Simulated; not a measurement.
# O-17 NMR of the central transition in Li2SnH10O8

Cell: a measured structure from the Crystallography Open Database (COD), ions relaxed with PBE at fixed cell.

Space group P2_1/c (No. 14); a = 6.1028, b = 10.4708, c = 6.0003 Å, β = 118.25°.

| site | Wyckoff | site symmetry | x | y | z |
| --- | --- | --- | --- | --- | --- |
| Li | 4e | 1 | 0.8261 | 0.5649 | 0.1563 |
| Sn | 2b | -1 | 0.5000 | 0.5000 | 0.5000 |
| H7 | 4e | 1 | 0.4307 | 0.6233 | 0.1096 |
| H11 | 4e | 1 | 0.3469 | 0.2914 | 0.2124 |
| H15 | 4e | 1 | 0.1975 | 0.6960 | 0.3698 |
| H19 | 4e | 1 | 0.8565 | 0.3746 | 0.3490 |
| H23 | 4e | 1 | 0.0222 | 0.3681 | 0.1953 |
| O27 | 4e | 1 | 0.5874 | 0.6168 | 0.2708 |
| O31 | 4e | 1 | 0.2838 | 0.3803 | 0.1905 |
| O35 | 4e | 1 | 0.1731 | 0.6056 | 0.3997 |
| O39 | 4e | 1 | 0.8479 | 0.3697 | 0.1764 |

One atom of each set is listed.

Level of theory: DFT, PBE, plane waves and PAW, scalar-relativistic, 420 eV cutoff, Γ-centred 4×2×4 k-points, Fermi–Dirac smearing 0.02 eV.

O-17 has I = 5/2 and Q = -25.58 mb (Pyykkö 2018); at 7.05 T its Larmor frequency is ν₀ = 40.7 MHz. Only the quadrupole interaction is simulated: positions count from each site's isotropic chemical shift, and J coupling is left out, as are shift anisotropy and dipolar coupling, which fast spinning averages.

(1) Give C_Q, η, the quadrupolar product P_Q = |C_Q|(1 + η²/3)^½, the second-order isotropic shift and the breadth of the pattern (fast magic-angle spinning) for each O site.

Results:

(1) 

```csv
site,first shell,C_Q (MHz),η,P_Q (MHz),δ_QIS (ppm),breadth (kHz)
O27,"1 H at 0.99 Å, 1 Li at 1.96 Å, 1 Sn at 2.09 Å; also 1 H at 1.86 Å, 1 Li at 3.23 Å",5.91,0.90,6.67,-161,14.6
O31,"1 H at 0.99 Å, 1 Li at 1.95 Å, 1 Sn at 2.11 Å; also 1 H at 1.61 Å",-6.16,0.75,6.71,-163,15.2
O35,"1 H at 0.99 Å, 1 Li at 1.97 Å, 1 Sn at 2.10 Å; also 1 H at 1.61 Å, 1 Li at 3.20 Å",-5.98,0.83,6.63,-159,14.6
O39,"2 H at 1.01–1.02 Å, 1 Li at 2.05 Å; also 2 H at 1.75–1.84 Å",6.14,0.97,7.04,-179,16.1
```

δ_QIS = −(ν_Q²/30ν₀²)[I(I+1) − 3/4](1 + η²/3) × 10⁶ ppm with ν_Q = 3|C_Q|/[2I(2I−1)]; it falls as 1/B₀² in ppm, and the breadth as 1/B₀ in kHz.

The broadest static pattern spans 55 kHz. The table holds for spinning faster than that; slower spinning leaves sidebands.

Without spin–orbit coupling (the program notes it for Sn) the gradients can shift by some per cent, and by up to a factor of two, as the program warns.

The run behind this (42 atoms in its input) took 65 s (wall time) on 4 threads of Intel Xeon 6975P-C (Granite Rapids). Command: `dft run input.yaml --threads 4 --pin off --max-ram 8192MiB --backend cpu --events-out ev --progress --plain --runs-dir out`. The host was shared with other jobs. The program was a development build.
